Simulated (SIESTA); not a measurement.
Runs of SIESTA 5.4.2 on NiS. Symmetry: P6_3/mmc, No. 194, hexagonal system. Conventional cell: a = 3.425 Å, b = 3.425 Å, c = 5.340 Å, α = 90.00°, β = 90.00°, γ = 120.00°. Ni (site symmetry -3m) has 6 S at 2.39 Å and 2 Ni at 2.67 Å as nearest neighbours. Around S (site symmetry -6m2) lie 6 Ni at 2.39 Å. 

```tsv
task	level	potentials or basis	cell	k mesh	gap on the mesh (eV)	pressure (GPa)	moment (μB)
band structure	AM05	PseudoDojo 0.4 standard (PBEsol files), DZP (energy shift 0.003 Ry; two zetas on semicore shells)	as given	9 × 9 × 5	none	-9.1	0.00
band structure	BLYP	PseudoDojo 0.4 standard (PBE files), DZP (energy shift 0.003 Ry; two zetas on semicore shells)	as given	9 × 9 × 5	none	7.7	0.00
single point	PBEsol	PseudoDojo 0.4 standard (PBEsol files), DZP (energy shift 0.003 Ry; two zetas on semicore shells)	as given	9 × 9 × 5	none	-8.4	0.00
single point	PBEsol	PseudoDojo 0.4 standard (PBEsol files), DZP (energy shift 0.003 Ry; two zetas on semicore shells)	atoms moved at random, drawn with an rms of 0.05 Å	9 × 9 × 5	none	-8.3	0.00
band structure	vdW-DF-cx	PseudoDojo 0.4 standard (PBE files), DZP (energy shift 0.003 Ry; two zetas on semicore shells)	as given	9 × 9 × 5	none	(a)	0.00
```

Alike in all rows: spin collinear, ferromagnetic start; smearing fermi-dirac 0.05 eV; grid cutoff 800 Ry; energy shift 0.003 Ry.

**Question.** Fill in the values left out.

**Answer.** (a) -5.6.

Caveats: short orbitals over semicore shells can move pressures by several GPa; the basis of atomic orbitals isn't converged, which shifts pressures, moduli and gaps; the potentials were made for another functional, which shifts forces and pressure (some runs).

A gap of «none» marks a metal or a gap under the smearing width.

Wall times with 4 atoms in the input: AM05 band structure, 2.2 min; BLYP band structure, 2.4 min; vdW-DF-cx band structure, 3.1 min; PBEsol single point (2 runs), 4.5 to 5 min each. They ran on one thread of AMD EPYC 7R43 (Zen 3) or Intel Xeon Platinum 8488C (Sapphire Rapids). Launch command of the longest: `siesta NiS.fdf > NiS.out 2>&1`. This isn't a like-for-like benchmark. The hosts were shared, so the times are rough.
